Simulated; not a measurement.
## YTl under changes of volume

One of the cells (26.388 Å³/atom); the others are scaled copies at fixed shape and fractional positions:

```xyz
2
Lattice="3.7510 0.0000 0.0000 0.0000 3.7510 0.0000 0.0000 0.0000 3.7510" Properties=species:S:1:pos:R:3 pbc="T T T"
Tl    0.0000    0.0000    0.0000
Y     1.8755    1.8755    1.8755
```

```yaml
Program: an electronic-structure code
Functional: PBE
Potentials_or_basis: built-in PAW
Cutoff: "420 eV (not typed: the program's choice for these potentials)"
k_mesh: 7 × 7 × 7
Occupations: fermi-dirac, width 0.05 eV
Spin: no spin polarisation
```

```csv
volume (Å³/atom),energy over the lowest point (meV/atom),pressure (GPa)
24.805,51.91,7.0
25.333,32.00,5.3
25.861,?,?
26.388,7.58,2.4
26.916,1.92,1.2
27.444,0.00,0.1
27.972,1.46,-0.9
```

What does the run at 25.861 Å³/atom give?

Energy over the lowest point 17.43 meV/atom; pressure 3.8 GPa.

Worked out: A Birch-Murnaghan fit of order 3 (a polynomial in V^(-2/3)) to the other rows has its minimum at 27.47 Å³/atom with B0 = V·E''(V) = 52 GPa and B' = 5.0. It gives 17.42 meV/atom at 25.861 Å³/atom, against the run's 17.43, and -dE/dV = 3.7 GPa, against 3.8.

Energies are extrapolated to zero smearing.

Cost: 7 timed runs behind this (PBE single point; inputs of 2 atoms) took 0.56 to 0.74 s of wall time each (median 0.56 s), on 2 threads of Arm Neoverse V2. Launch command: `dft run input.yaml --threads 2 --pin off --max-ram 5632MiB --backend cpu --events-out ev --progress --plain --runs-dir out`. The hosts were shared, and the program was a development build.
